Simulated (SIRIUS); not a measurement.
MoSe2 under changes of volume

One of the cells (21.392 Å³/atom); the others are scaled copies at fixed shape and fractional positions:

```
CELL_PARAMETERS angstrom
1.64893 0.95201 6.81375
-1.64893 0.95201 6.81375
0.00000 -1.90402 6.81375
ATOMIC_POSITIONS crystal
Mo 0.66676 0.66676 0.66676
Se 0.25306 0.25306 0.25306
Se 0.41384 0.41384 0.41384
```

Measurements of this composition are mostly on another form, of space group No. 194.

| Property | Result |
| --- | --- |
| Program | SIRIUS 7.12.0 |
| Functional | LDA |
| Potentials or basis | all-electron FP-LAPW |
| Cutoff | 193 eV |
| Basis | apw+lo standard |
| k mesh | 9 × 9 × 9 |
| Occupations | fermi-dirac, width 0.05 eV |
| Spin | no spin polarisation |

```csv
volume (Å³/atom),energy over the lowest point (meV/atom),gap on the mesh (eV)
20.519,?,?
20.956,0.00,1.16
21.392,4.53,1.16
21.829,15.69,1.15
22.265,32.70,1.14
```

What does the run at 20.519 Å³/atom give?

Energy over the lowest point 2.74 meV/atom; gap on the mesh 1.16 eV.

Worked out: A Birch-Murnaghan fit of order 2 (a polynomial in V^(-2/3)) to the other rows has its minimum at 20.89 Å³/atom, just outside them, with B0 = V·E''(V) = 130 GPa at fixed shape and positions, which overstates the stiffness. It gives 2.74 meV/atom at 20.519 Å³/atom, against the run's 2.74. A straight line through the other rows of the gap, of slope -0.346 eV per unit of ln V, extrapolates to 1.17 eV, against the run's 1.16.

Energies are extrapolated to zero smearing.

Caveats: an odd mesh through Γ misses points on the zone boundary, where band edges often lie. Spin-orbit coupling on Mo, Se is left out.

Run times: 5 timed runs behind this (LDA equation of state; inputs of 3 atoms) needed 5.6 to 6.6 min of wall time each (median 5.8 min), on one thread of Arm Neoverse V1. The hosts were shared with other jobs.
